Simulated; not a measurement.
An input (plane waves, PAW) for EuCd₂Sb₂ that has something wrong with it:

```yaml
crystal:
  lattice:
    - [4.788043318103, 2.88674196105e-11, 0.0]
    - [-2.394021659076, 4.146567147883, 0.0]
    - [0.0, 0.0, 7.6237276655]
  atoms:
    - { symbol: Cd, position: [0.6666666666667, 0.3333333333333, 0.3636592224] }
    - { symbol: Cd, position: [0.3333333333333, 0.6666666666667, 0.6363407776] }
    - { symbol: Eu, position: [0.0, 0.0, 0.0], spin: 7.0, spin_axis: [0.0, 0.0, 1.0] }
    - { symbol: Sb, position: [0.6666666666667, 0.3333333333333, 0.7582650534] }
    - { symbol: Sb, position: [0.3333333333333, 0.6666666666667, 0.2417349466] }
basis:
  ecutwfc: 420
  ecutrho_ratio: 4
kpoints:
  mp_grid: { grid: [8, 8, 4] }
hamiltonian:
  xc: pbe
scf:
  occupations: { method: gaussian, width: 0.05 }
  mixing: { algorithm: anderson, beta: 1.5, ndim: 1, preconditioner: none }
  max_iter: 60
output:
  forces: true
  stress: true
magnetization:
  noncollinear: true
  spin_orbit: true
```

Launched as:
```sh
dft run input.yaml --threads 4 --pin off --max-ram 7168MiB --backend cpu --events-out ev --progress --plain --runs-dir out
```

**Question.** What is wrong with it?

**Answer.** Mixing far too strong. Against the sound input: scf.mixing: {"algorithm": "anderson", "beta": 1.5, "ndim": 1, "preconditioner": "none"} (the cap on iterations is only a precaution).

What the program printed:

```
Error: invalid value for `scf.mixing.beta`: must be finite and in (0, 1]; got 1.5
```

The input was refused before any iteration. It ran for 0.02 s on 4 threads of Arm Neoverse V2, on a shared host, peak memory 0.032 GiB. The run before the change (PBE with spin–orbit coupling, 420 eV, 8×8×4 mesh) gave:

| run | P (GPa) | gap on the mesh (eV) | cell moment (μB) | largest force component (eV/Å) |
| --- | --- | --- | --- | --- |
| sound | 0.0 | metal | 6.93 | 0.008 |

The two runs also differ in their start: the sound one had the moments 0.00, 0.00, 7.05, 0.00, 0.00 μB typed, and went on from the state of an earlier run.

The chain of runs began from a structure of the Materials Project database, expanded in volume; all values here are this work's own. Such entries can be computed or ordered models and not known phases.

Of that run: Without a U or exact exchange the f states pile up at the Fermi level, so the metal found here may be the functional's error. No antiparallel order was tried.

On the Eu 4f shell the spin moment is 6.82 μB and the orbital moment 0.13 μB, opposed to it, 6.69 μB net (projected on atomic orbitals, along the moments' axis).
